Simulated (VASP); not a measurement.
BiClO: single point with PBE

BiClO:

```xyz
6
Lattice="3.8855 0.0000 0.0000 0.0000 3.8855 0.0000 0.0000 0.0000 7.3489" Properties=species:S:1:pos:R:3 pbc="T T T"
Bi    0.0000    1.9428    4.9308
Bi    1.9428    0.0000    2.4181
Cl    1.9428    0.0000    6.2671
Cl    0.0000    1.9428    1.0818
O     1.9428    1.9428    3.6745
O     0.0000    0.0000    3.6745
```

```json
{
  "Program": "VASP 6.6.1",
  "Task": "single point",
  "Functional": "PBE",
  "Potentials or basis": "VASP PAW PBE potentials, release 64 (Bi_d, Cl, O)",
  "Cutoff": "520 eV",
  "k mesh": "7 × 7 × 4",
  "Occupations": "gaussian, width 0.012 eV",
  "Spin": "no spin polarisation",
  "Further INCAR settings": "ALGO = Normal; EDIFF = 1e-06; NBANDS = 37"
}
```

```json
{
 "Pressure": "4.2 GPa",
 "Largest force": "0.386 eV/Å",
 "Band gap on the k mesh": "2.63 eV, indirect (least direct gap 3.01 eV)"
}
```

Forces on the atoms (eV/Å):
```
Bi   0.000  0.000  0.386
Bi   0.000  0.000 -0.386
Cl   0.000  0.000  0.025
Cl   0.000  0.000 -0.025
O    0.000  0.000  0.000
O    0.000  0.000  0.000
```

Stress tensor (GPa, compression positive):
```
4.27 0.00 0.00
0.00 4.27 0.00
0.00 0.00 4.05
```

Levels at points of the mesh, in eV from the valence-band top:
```csv
k point,band 25,band 26,band 27,band 28,band 29,band 30,band 31,band 32
"(0.00, 0.00, 0.00)",-1.07,-1.07,-0.99,-0.75,3.12,3.82,5.37,5.37
"(0.00, 0.00, 0.50)",-0.81,-0.81,-0.41,-0.38,2.63,3.03,5.39,5.39
```

Wall time 2.4 min on 1 thread of Intel(R) Xeon(R) Platinum 8175M CPU @ 2.50GHz (Skylake/Cascade Lake), on a shared host, peak memory 0.26 GiB.

Caveat: spin-orbit coupling is left out, which as a rule narrows the gap of such compounds by several tenths of an eV; an odd mesh through Γ misses points on the zone boundary, where band edges often lie.
